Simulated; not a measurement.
ZrO2:

```xyz
12
Lattice="5.2600 0.0000 0.0000 0.0000 5.0680 0.0000 0.0000 0.0000 5.0770" Properties=species:S:1:pos:R:3 pbc="T T T"
Zr    2.7878    3.7148    1.2692
Zr    2.4722    1.3532    3.8077
Zr    0.1578    1.3532    1.2692
Zr    5.1022    3.7148    3.8077
O     3.8345    2.3465    2.5385
O     1.4255    2.7215    0.0000
O     1.2045    2.7215    2.5385
O     4.0555    2.3465    0.0000
O     4.5289    4.7234    2.0003
O     0.7311    0.3446    4.5388
O     1.8989    0.3446    2.0003
O     3.3611    4.7234    4.5388
```

Measurements of this composition are mostly on another form, of space group No. 14.

Base run:

| Item | Value |
| --- | --- |
| Program | unnamed code |
| Functional | PBE |
| Potentials or basis | built-in PAW |
| Cutoff | 420 eV (not typed: the program's choice for these potentials) |
| k mesh | 4 × 4 × 4 |
| Occupations | fermi-dirac, width 0.05 eV |
| Spin | no spin polarisation |

Its results: band gap on the k mesh 3.88 eV, indirect (least direct gap 4.01 eV); pressure 6.2 GPa; largest force 0.236 eV/Å.

Task: The run is repeated on the same cell with these changes: hubbard terms from none to Zr d U = 8 eV; hubbard projectors from none to ortho-atomic (the default). What comes out?

Result: Band gap on the k mesh 5.45 eV, indirect (least direct gap 5.66 eV); pressure 17.4 GPa; largest force 0.398 eV/Å.

The U term pushes filled and empty states of the shell apart.

Wall-clock times with 12 atoms in the input: PBE+U single point, 11 s; PBE band structure, 60 s. They ran on 4 threads of Arm Neoverse V1. Launch command: `dft run input.yaml --threads 4 --pin off --max-ram 11264MiB --backend cpu --events-out ev --progress --plain --runs-dir out`. Each time covers all that its run computed. The hosts were shared, and the program was a development build.
